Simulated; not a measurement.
GeH4 on a (100) slab of Ge (Fd-3m (No. 227)), 6 planes, outer planes Ge (top) and Ge (bottom), its top face paired into buckled dimers, its bottom face closed with H, 1 a cell of 65.0 Å², relaxed and still whole (its atoms last):

```
CELL_PARAMETERS angstrom
8.06015 0.00000 0.00000
0.00000 8.06015 0.00000
0.00000 0.00000 28.68578
ATOMIC_POSITIONS crystal
Ge 0.50000 0.25000 0.30968
Ge 0.50000 0.75000 0.30968
Ge 0.00000 0.25000 0.30968
Ge 0.00000 0.75000 0.30968
Ge 0.50000 0.50000 0.35935
Ge 0.50000 0.00000 0.35935
Ge 0.00000 0.50000 0.35935
Ge 0.00000 0.00000 0.35935
Ge 0.75000 0.50000 0.40902
Ge 0.75000 0.00000 0.40902
Ge 0.25000 0.50000 0.40902
Ge 0.25000 0.00000 0.40902
Ge 0.76288 0.74992 0.45676
Ge 0.76285 0.25007 0.45668
Ge 0.24444 0.75000 0.46082
Ge 0.24400 0.24998 0.46088
Ge 0.99466 0.74936 0.51311
Ge 0.99415 0.25026 0.51334
Ge 0.50411 0.74939 0.51025
Ge 0.50450 0.24970 0.50989
Ge 0.94857 0.99918 0.56617
Ge 0.94862 0.50045 0.56662
Ge 0.64924 0.99960 0.53851
Ge 0.64911 0.49942 0.53881
H 0.34881 0.24984 0.27693
H 0.34880 0.74993 0.27693
H 0.84689 0.24931 0.27771
H 0.84687 0.75043 0.27772
H 0.65169 0.24997 0.27714
H 0.65174 0.74989 0.27716
H 0.14956 0.24908 0.27634
H 0.14947 0.75068 0.27631
Ge 0.69247 0.20699 0.67112
H 0.62168 0.27053 0.62458
H 0.88202 0.22288 0.66997
H 0.64268 0.02404 0.67723
H 0.61952 0.31120 0.71109
```

All numbers below come from DFT PBE+D3(BJ), scalar-relativistic, plane waves, PAW. Cutoff 420 eV; k points 3×3×1 on the computed 37-atom cell (Γ-centred); Gaussian smearing, width 0.10 eV; no spin polarisation. The cell repeats along c with a dipole correction in the vacuum.

It binds with 0.20 eV a molecule against the clean slab and the free molecule (no zero-point or thermal terms); its shortest contact is H–Ge 3.08 Å. Take first-order desorption with no barrier to adsorption, no reaction on the face and an assumed prefactor of 10^13 s⁻¹.

Q: How long does a molecule stay at 573 K?

A: τ = ν⁻¹·exp(E/k_BT) with k_BT = 0.0494 eV: E/k_BT = 4.1, so τ ≈ 6×10^-12 s. At about one hit a site a second (10⁻⁶ mbar) the coverage is near τ × 1 s⁻¹, so a layer needs more than atmospheric pressure.

Q: Where does its peak lie in a desorption experiment heated at 2 K/s?

A: The peak obeys E/(k_B·T_p²) = (ν/β)·exp(−E/k_BT_p). Solving gives T_p ≈ 77 K (E/k_BT_p = 30.2). An error of 0.1 eV in E moves it by about 38 K, and larger molecules have larger prefactors, which lowers it.

Q: Is this physisorption or chemisorption?

A: The tightest contact, Ge–Ge 4.02 Å, is 1.67 times the sum of covalent radii, and deformation and lateral interaction add up to 0.00 eV; under 0.01 e cross the plane between them. This is physisorption.

Wall-clock times, where recorded: PBE+D3(BJ) cell relaxation (2 atoms), 4.9 s on 4 threads; PBE+D3(BJ) single point (3 runs, 5 to 37 atoms), 1.7 to 18 s each on 8 threads; PBE+D3(BJ) relaxation (4 runs, 5 to 37 atoms), 13 s to 7.4 min each on 4 to 8 threads. They ran on various Arm Neoverse and Intel Xeon processors. Launch command of the longest: `dft run input.yaml --threads 8 --pin off --max-ram 20480MiB --backend cpu --events-out ev --progress --plain --runs-dir out`. The times give a sense of scale, and aren't a controlled comparison. The hosts were shared with other jobs. The program was a development build.
